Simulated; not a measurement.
**How much do the gradients of YPO₄ depend on the method?**

Cell: an entry of the Crystallography Open Database (COD), its atoms then relaxed with PBE in this cell.

Space group I4_1/amd:1 (No. 141); a = 6.8620, c = 6.1740 Å.

```csv
site,Wyckoff,site symmetry,x,y,z
Y,4a,-4m2,0.0000,0.0000,0.0000
P,4b,-4m2,0.0000,0.0000,0.5000
O,16h,.m.,0.0000,0.1760,0.3412
```

One atom of each set is listed; the run and its k-mesh use a cell of 12 atoms with edges of 5.75, 5.75, 5.75 Å.

First run. All values are calculated (DFT, PBE, plane waves and PAW, scalar-relativistic, 420 eV cutoff, Γ-centred 5×5×5 k-points, Fermi–Dirac smearing 0.02 eV), not measured.

```tsv
site	V_zz (10²¹ V/m²)	η
Y	-0.51	0.00
P	-0.87	0.00
O	9.41	0.15
```

Second run. The same atoms and settings, except that the functional is r2SCAN and the cutoff is 500 eV.

(1) Given the first result, estimate the second.

Answers

(1) 

```json
{"site": "Y", "V_zz": "-0.28", "η": "0.00", "change of V_zz": "+0.23"}
{"site": "P", "V_zz": "-1.07", "η": "0.00", "change of V_zz": "-0.20"}
{"site": "O", "V_zz": "9.60", "η": "0.12", "change of V_zz": "+0.19"}
```

The largest change of V_zz is on Y, from -0.51 to -0.28. In per cent, |V_zz| changes by -45 on Y, +22 on P, +2 on O (all sites that start above 0.5).

Without spin–orbit coupling (the program notes it for Y) the gradients can shift by some per cent, and by up to a factor of two, as the program warns. The database positions were far from equilibrium, so the relaxed structure may not be the compound's real one.
For the second run: At this cell the r2SCAN pressure is -4 GPa (principal stresses up to 9 GPa in size), so with r2SCAN the cell would shrink if it were relaxed. The entry's cell may itself be off. The largest force is 0.6 eV/Å, so the atoms aren't at the calculated equilibrium and relaxing them would move these values.

Timing: of two timed runs behind this (inputs of 12 atoms), the shorter took 24 s of wall time and the longer 36 s, on one thread of Arm Neoverse V2. Launch command: `dft run input.yaml --threads 1 --pin off --max-ram 2560MiB --backend cpu --events-out ev --progress --plain --runs-dir out`. The hosts were shared with other jobs. The program was a development build.
